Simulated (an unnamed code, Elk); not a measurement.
## GaAs: levels with and without spin–orbit coupling

```
Ga As
1.0
     0.00000    2.82685    2.82685
     2.82685    0.00000    2.82685
     2.82685    2.82685    0.00000
Ga As
1 1
Direct
  0.00000 0.00000 0.00000
  0.75000 0.75000 0.75000
```

Atoms are numbered in the order listed.

The cell is COD entry 9008845, as deposited and not checked against the literature; nothing was relaxed.

Levels of theory: DFT, PBE, all-electron APW+lo, Dirac cores, scalar-relativistic bands (Elk 11.2.3 with local patches); DFT, PBE, all-electron APW+lo, Dirac cores, scalar-relativistic bands with second-variational spin-orbit coupling (Elk 11.2.3 with local patches).

Settings: a Γ-centred 9×9×9 k mesh, Fermi–Dirac smearing of 0.0544 eV, R·Kmax = 8 on the mean sphere radius, lmax = 10, no spin polarisation; the unnamed code's LAPW agrees with Elk's plain run of this crystal within 0.15 eV in the gap (where the two part, Elk's levels and gaps are left out).

Levels between -4 and 3 eV, each run counted from its own valence-band top. Scalar levels are listed once for both spins; with the coupling every spinor state is counted. Levels near the edges of the range can cross them.

Problem. At Γ (0.000, 0.000, 0.000) the scalar-relativistic levels are 0.00 (×3), 0.51. What are they with spin–orbit coupling?

Solution. -0.33 (×2), 0.00 (×4), 0.40 (×2).

Problem. At L (0.000, 0.000, 0.500) the scalar-relativistic levels are -1.14 (×2), 1.00. What are they with spin–orbit coupling?

Solution. -1.35 (×2), -1.15 (×2), 0.89 (×2).

Problem. At K (-0.375, 0.000, 0.375) the scalar-relativistic levels are -3.85, -2.26, 1.97. What are they with spin–orbit coupling?

Solution. -3.99, -3.94, -2.37 (×2), 1.86 (×2).

Problem. Without the coupling the gap is 0.51 eV, direct at Γ. And with it?

Solution. 0.40 eV, direct at Γ.

Wall time of the runs with 2 atoms in the input: unnamed code, 60 s on one thread of Arm Neoverse V1. The hosts were shared, and the unnamed code was a development build.
